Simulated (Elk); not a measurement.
Doping CdAg through the nuclear charge of Cd

Fractional nuclear charges stand for the mean of neighbouring elements (the virtual-crystal approximation); no such atom exists.

The cell is held:

```
cell (Å)
  3.3300 0.0000 0.0000
  0.0000 3.3300 0.0000
  0.0000 0.0000 3.3300
atom  nuclear charge  fractional position
  1  48.00  0.5000 0.5000 0.5000
  2  47.00  0.0000 0.0000 0.0000
```

The cell is entry 9008796 of the Crystallography Open Database, unrelaxed.

Computed with Elk 11.2.3 (with local patches); functional PBE, scalar-relativistic. Settings: a Γ-centred 9×9×9 k mesh, Fermi–Dirac smearing of 0.054 eV, R·Kmax = 7.5, lmax = 8, sphere radii Cd 2.58, Ag 2.58 bohr, no spin polarisation. Methods: all-electron APW+lo with Dirac cores.

Elk's basis wasn't converged run by run.

Atom 1 changes charge, and the electrons follow. A fractional atom takes the basis of the next heavier element. The Ag 3d5/2 level counts as depth below the Fermi level (valence top where gapped). N(EF) comes from the interpolated density of states, gaps from the mesh and a band path.

| charges | gap (eV) | N(EF), interpolated DOS (states/eV/atom) | sphere electrons − Z, atom 1 | interstitial electrons | Ag 3d5/2 (eV) |
| --- | --- | --- | --- | --- | --- |
| 47.70 (Ag–Cd) | 0.00 | 0.30 | -1.272 | 2.359 | 353.15 |
| 47.80 (Ag–Cd) | 0.00 | 0.29 | -1.296 | ? | 353.26 |
| 47.90 (Ag–Cd) | 0.00 | 0.28 | -1.322 | 2.392 | 353.31 |
| 48.40 (Cd–In) | 0.00 | 0.22 | -1.459 | ? | 353.69 |
| host + 0.40 e on a uniform background | 0.00 | 0.21 | -1.238 | 2.588 | 353.95 |

Question: Give the missing entry: row "48.40 (Cd–In)", column "interstitial electrons".

Answer: 2.494.

Question: Fill in "interstitial electrons" for the row "47.80 (Ag–Cd)".

Answer: 2.374.

Question: One more run of the series gave gap (eV) = 0.00, N(EF), interpolated DOS (states/eV/atom) = 0.27, sphere electrons − Z, atom 1 = -1.349, interstitial electrons = 2.411, Ag 3d5/2 (eV) = 353.45. Which charges did it have?

Answer: 48.00 (Cd). Other candidates weren't computed, and some may come near.

Question: Test the rigid-band picture on the row 47.90 (Ag–Cd).

Answer: It removes 0.10 electrons a cell. With a mean N(EF) of 0.55 states/eV a cell, rigid bands would move the Fermi level by -0.18 eV. The Ag 3d5/2 level deepens by -0.14 eV. The two needn't agree, since the added charge also shifts the potential at the watched atom.

Cost: 6 timed runs behind this (inputs of 2 atoms) needed 21 to 22 s of wall time each (median 21 s), on one thread of Arm Neoverse V1. Launch command: `OMP_NUM_THREADS=1 elk`. The machines were shared with other jobs.
